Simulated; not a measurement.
# Fe: predicting SCF behaviour

Fe is taken as a measured crystal structure (space group Im-3m), 1 atom in the cell. Source: COD entry 9013477, which need not be the ambient phase.

```
CELL_PARAMETERS angstrom
-1.44500 1.44500 1.44500
1.44500 -1.44500 1.44500
1.44500 1.44500 -1.44500
ATOMIC_POSITIONS crystal
Fe 0.00000 0.00000 0.00000
```

Numbers behind element symbols give the atom's place in this list.

Method: DFT, PBE, PAW, plane waves, scalar-relativistic.

| Item | Value |
| --- | --- |
| Plane-wave cutoff | 420 eV |
| k-point mesh | 14×14×14 (Γ-centred) |
| Occupations | Fermi–Dirac smearing, 0.1 eV |
| Spin | collinear, starting moments Fe1 4.00 μB |

The total moment includes the space between the atomic spheres.

The starting density is a sum of atomic densities. β is the mixing step of the charge; the magnetisation has a step of its own, which the program sets unless it is named.

With one magnetic atom in the cell its copies can only be parallel; orders in a larger cell may lie lower. Only one magnetic start was run, with no search, so the state need not be the lowest.

Default run: converged in 8 iterations, spin-polarised, site moments Fe1 2.33 μB, total 2.28 μB per cell, no gap on the k-mesh. The search for lower states is off, and runs that name a mixer don't switch to direct minimisation.

Outcome with 0 bands beyond the filled ones (limit 50 iterations)?

Input refused. inconsistent input (scf.n_extra_bands): n_bands = 8 cannot host the net starting moment |Σ_I m_I| = 4.0000 μB: with N_el = 16 the majority spin channel must hold (N_el + |M|)/2 = 10.0000 electrons at no more than one per band — at least 10 bands (8 bands cap the reachable moment at 2·n_bands − N_el = 0.0000 μB) [...]

Change to Fermi–Dirac smearing, width 0.05 eV (limit 50 iterations). Does it converge, and to what?

Converged in 9 iterations: free energy shifted by +12.6 meV/atom, zero-width estimate shifted by -0.1 meV/atom, pressure -10.3 GPa against -9.8.

Outcome with fixed occupations (limit 50 iterations)?

Input refused. inconsistent input (scf.occupations.method, magnetization): a σ = 0 step fill (method: fixed, or a smearing width below the step floor) with no hard lock on the total moment puts the same N_el/2 bands in each spin channel, which gives a total moment of zero, but the starting moments sum to +4.0000 μB; [...]

Rank these settings by the iterations they needed, fewest first.
A. Anderson, β 0.02, history 8, no preconditioner
B. direct minimisation
C. linear mixing, β 0.4, Kerker
D. default SCF settings

D (8), B (11), A (29), C (35).
